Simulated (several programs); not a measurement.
HgF2 (Fm-3m) from semi-empirical methods to plane-wave DFT

A 3-atom cell of HgF2 started from a crystallographic database, relaxed with r2SCAN+rVV10 in the unnamed code, was computed with several methods. The symmetry is Fm-3m (No. 225, cubic); a = 5.520 Å in the conventional setting, 14.02 Å³ an atom. Around Hg lie 8 F at 2.39 Å; around F lie 4 Hg at 2.39 Å. No spin polarisation and no zero-point or thermal motion.

```
Hg F
1.0
     0.00000    2.76010    2.76010
     2.76010    0.00000    2.76010
     2.76010    2.76010    0.00000
Hg F
1 2
Direct
  0.00000 0.00000 0.00000
  0.25000 0.25000 0.25000
  0.75000 0.75000 0.75000
```

Gaps and times are for a single point on this cell; volume and bulk modulus come from each method's own relaxation or energy curve at fixed shape. Times are rough, from shared hosts (Arm Neoverse V1). A star marks a curve whose lowest point is an end point. PM6 (MOPAC), PM7 (MOPAC), GFN1-xTB (tblite), GFN2-xTB (tblite) treat a cluster of cells at its zone centre, which samples few k points: where these miss a band edge, the gap comes out too large for that reason alone. Gaps from k meshes are read at a limited set of points (mesh, symmetry points, PBE's band edges), so each method's own least gap may be somewhat smaller. xTB and the PM methods were fitted mostly to molecules, and can miss a solid's gap by electronvolts. Minimal bases can be far off for gaps. Times of the plane-wave ladder aren't listed, since it ran on unlike processors and cards. GLLB-SC's gap includes the derivative discontinuity. d marks a direct gap, i an indirect one (no mark: not told apart), a dash a value that wasn't computed or didn't pass its checks.

```
                              method              kind  gap (eV)  own volume (Å³/atom)  bulk modulus (GPa)  atoms computed  processor time
                          PBE-D3(BJ)         semilocal         –                 14.69                   –               3               –
                        r2SCAN+rVV10         semilocal         –                 14.02                   –               3               –
                              PBE-D4         semilocal         –                 14.69                   –               3               –
light PBE (260 eV and a coarse mesh)  light plane-wave    0.96 i                     –                   –               3           0.8 s
                                 LDA         semilocal    0.70 d                     –                   –               3               –
                                 PBE         semilocal    0.94 d                     –                   –               3               –
                   GFN1-xTB (tblite)     tight binding      0.94                     –                   –         cluster               –
                         PM7 (MOPAC)    semi-empirical      7.06                     –                   –         cluster               –
                         PM6 (MOPAC)    semi-empirical      7.32                     –                   –         cluster               –
                              r2SCAN         semilocal    1.50 d                     –                   –               3               –
                   GFN2-xTB (tblite)     tight binding      3.69                 13.32                  19         cluster               –
              PBE/single zeta (GPAW)       small basis    0.56 d                     –                   –               3               –
                      PBE/SZV (CP2K)       small basis    0.61 d                15.62*                 92*               3               –
                             PBE+SOC         semilocal    0.52 d                     –                   –               3               –
                      GLLB-SC (GPAW)   model potential      2.94                     –                   –               3               –
                     PBE/DZVP (CP2K)       small basis    0.86 d                 15.14                  91               3               –
                             LC-ωPBE            hybrid    8.43 d                     –                   –               3               –
                                PBE0            hybrid    3.64 d                     –                   –               3               –
                               HSE06            hybrid    2.90 d                     –                   –               3               –
                        Hartree-Fock    exact exchange   12.76 d                     –                   –               3               –
                            DDH-PBE0            hybrid    3.78 d                     –                   –               3               –
                           HSE06+SOC            hybrid    2.47 d                     –                   –               3               –
```

Against HSE06 (2.90 eV) and with closed or daggered gaps left aside, the nearest gap at the points sampled is that of GLLB-SC (GPAW) (+0.04 eV) and the farthest that of Hartree-Fock (+9.86 eV). HSE06 is only a yardstick of convenience, and nearness to it can be luck.

Only the rows marked +SOC include spin-orbit coupling.
